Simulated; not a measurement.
## AgPt: strain energy, fitted

AgPt, P-6m2, a = 2.804 Å, c = 4.837 Å. The structure is a Materials Project entry; whether it is the stable form wasn't checked. The program: PBE, PAW, 420 eV, Γ-centred 18×18×10 mesh on 2 atoms, Gaussian smearing 0.10 eV; no spin polarisation. Series: shear of c along a, cell held, atoms relaxed; x is the strain in per cent (engineering shear). y is the free energy over the unstrained cell, V0 = 16.475 Å³/atom. Symmetry makes y even in x.

```
x (%) y (meV/atom)
  0.0          0.00
  1.5          0.34
  3.0          1.38
  4.5          3.04
  6.0          5.30
  9.0             ?
```

Task: Fit y = c2 x² + c4 x⁴ to the other rows, turn c2 into a modulus, and predict the missing energy.

Result: Least squares on the rows shown. y = 0.1543 x² − 0.0001980 x⁴. In eV per unit strain² c2 is 1.543; this is the shear stiffness (E = ½ C V0 γ²): 2 × 1.543 × 160.2 / (16.475) = 30 GPa. At x = 9.0 the fit asked for gives 11.20 meV/atom. The run gave 11.20 meV/atom, the same to the digits shown. The form still works here, 50 % of the fitted range beyond its end.

Spin–orbit coupling is left out, which can shift energies with elements as heavy as these.

Wall time of the runs with 2 atoms in the input, where recorded: PBE single point, 14 s; PBE relaxation (5 runs), 2.1 to 2.4 min each. They ran on one thread (processor not recorded). Each time covers all that its run computed. The program was a development build.
